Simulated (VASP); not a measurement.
# AlAs, optical spectrum of independent particles: which settings are enough?

AlAs, F-43m (no. 216), 2 atoms in the cell. LDA, independent-particle dielectric function; PAW potentials As_GW, Al_GW (LDA set). VASP 6.6.1.

Wanted: ε at zero frequency, electronic within 1 %; spectrum (imaginary part of ε) within 10 %.

POSCAR:
```
AlAs
1.0
    0.0000000000      2.8304000000      2.8304000000
    2.8304000000      0.0000000000      2.8304000000
    2.8304000000      2.8304000000      0.0000000000
As Al
1 1
Direct
    0.7500000000      0.7500000000      0.7500000000
    0.0000000000      0.0000000000      0.0000000000
```

The series start from Bands in all (NBANDS): 14; Plane-wave cutoff (eV): 270; Energy points: 2000; k mesh: 8 × 8 × 8; Precision mode: Accurate; Electronic algorithm: Normal. Each series keeps the choices made before it, and each single choice may use up half of a tolerance. Times cover all steps of a run.

## Bands in all (NBANDS)

| Bands in all (NBANDS) | ε at zero frequency, electronic | Spectrum (imaginary part of ε), largest deviation against the largest value | Time (s) |
|---|---|---|---|
| 7 | 10.44 | 3.5 % | 4.3 |
| 10 | 10.82 | 0.69 % | 4.2 |
| 14 | 10.86 | 0.58 % | 4.3 |
| 20 | 10.87 | 0.42 % | 4.9 |
| 28 | 10.87 | 0.19 % | 4.6 |
| 44 (reference) | 10.88 | 0 % | 5.7 |

Chosen: 14, the loosest value from which every tighter one stays within half of the tolerance.

## Plane-wave cutoff (eV)

| Plane-wave cutoff (eV) | ε at zero frequency, electronic | Spectrum (imaginary part of ε), largest deviation against the largest value | Time (s) |
|---|---|---|---|
| 150 | 10.96 | 4.2 % | 2.7 |
| 180 | 10.9 | 1.6 % | 3.4 |
| 220 | 10.87 | 0.36 % | 3.3 |
| 270 | 10.86 | 0.17 % | 4.3 |
| 330 (reference) | 10.86 | 0 % | 3.2 |

Chosen: 180.

## Energy points

| Energy points | ε at zero frequency, electronic | Spectrum (imaginary part of ε), largest deviation against the largest value | Time (s) |
|---|---|---|---|
| default | 10.9 | 1.1 % | 3.0 |
| 2000 | 10.9 | 0.041 % | 3.4 |
| 4000 (reference) | 10.9 | 0 % | 3.7 |

Chosen: default.

## k mesh

| k mesh | ε at zero frequency, electronic | Spectrum (imaginary part of ε), largest deviation against the largest value | Time (s) |
|---|---|---|---|
| 4 × 4 × 4 | 17.52 | 150 % | 2.7 |
| 5 × 5 × 5 | 14.01 | 101 % | 2.8 |
| 6 × 6 × 6 | 12.28 | 76 % | 2.9 |
| 8 × 8 × 8 | 10.9 | 38 % | 3.0 |
| 11 × 11 × 11 | 10.4 | 19 % | 3.6 |
| 13 × 13 × 13 | 10.32 | 26 % | 3.7 |
| 17 × 17 × 17 | 10.29 | 12 % | 4.7 |
| 21 × 21 × 21 | 10.29 | 13 % | 6.0 |
| 26 × 26 × 26 (reference) | 10.29 | 0 % | 8.7 |

Chosen: 26 × 26 × 26; the next looser run is off by more than half of the tolerance, so convergence isn't shown beyond this value.

## Precision mode

| Precision mode | ε at zero frequency, electronic | Spectrum (imaginary part of ε), largest deviation against the largest value | Time (s) |
|---|---|---|---|
| Accurate | 10.29 | 0 % | 8.7 |
| Normal | 10.29 | 0.03 % | 5.1 |
| Single | 10.29 | 0.012 % | 7.9 |

Chosen: Accurate; Normal would be accurate enough too and is faster here.

## Electronic algorithm

| Electronic algorithm | ε at zero frequency, electronic | Spectrum (imaginary part of ε), largest deviation against the largest value | Time (s) |
|---|---|---|---|
| Normal | 10.29 | 0 % | 8.7 |
| Fast | 10.29 | 0.012 % | 8.5 |

Chosen: Normal; no other choice that stays within half of the tolerance saves 30 % of the time.

## All choices together

| Input | ε at zero frequency, electronic | Spectrum (imaginary part of ε), largest deviation against the largest value | Time (s) |
|---|---|---|---|
| bands, energy points, smearing and complex shift left to the defaults, ground-state mesh (naive) | 10.67 | 29 % | 4.1 |
| chosen settings | 10.29 | 0.59 % | 8.7 |
| reference settings throughout | 10.28 | 0 % | 27 |

The chosen settings stay within the tolerance of the reference run, but the reference itself isn't shown to be converged in: k mesh.

## The input

INCAR.step1:
```
SYSTEM = AlAs
PREC = Accurate ; ENCUT = 180
ISMEAR = 0 ; SIGMA = 0.02
EDIFF = 1E-7 ; LASPH = .TRUE.
KPAR = 4 ; LWAVE = .FALSE.
LCHARG = .TRUE. ; GGA = CA
```

INCAR.step2:
```
SYSTEM = AlAs
PREC = Accurate ; ENCUT = 180
ISMEAR = 0 ; SIGMA = 0.05
EDIFF = 1E-6 ; LASPH = .TRUE.
KPAR = 4 ; LWAVE = .FALSE.
LCHARG = .FALSE. ; ICHARG = 11
LOPTICS = .TRUE. ; NBANDS = 14
CSHIFT = 0.1 ; ALGO = Normal
GGA = CA
```

KPOINTS.step1:
```
k-points
0
Gamma
  8 8 8
```

KPOINTS.step2:
```
Automatic mesh
0
Gamma
  26 26 26
  0 0 0
```

Commands (each step's output is kept before the next begins):
```
cat potpaw_LDA.64/As_GW/POTCAR potpaw_LDA.64/Al_GW/POTCAR > POTCAR
cp INCAR.step1 INCAR
cp KPOINTS.step1 KPOINTS
mpirun -np 4 vasp_std > vasp.out
cp INCAR.step2 INCAR
cp KPOINTS.step2 KPOINTS
mpirun -np 4 vasp_std > vasp.out
```

Limits: The pull between electron and hole is left out; the onset follows the functional's gap, which semilocal functionals usually make too small; spectra are compared up to 12 eV.

The chosen input took VASP 6.6.1 8.7 s on 4 cores (Intel Xeon Platinum 8488C (Sapphire Rapids)), a shared host.

## An input that fails: one empty band

It runs to its end, but against the unchanged starting input it is off by 25 % in the ε at zero frequency, electronic, 34 % in the spectrum (imaginary part of ε).

Changes against the starting input:
```
(step 2)
- NBANDS = 14
+ NBANDS = 5
```
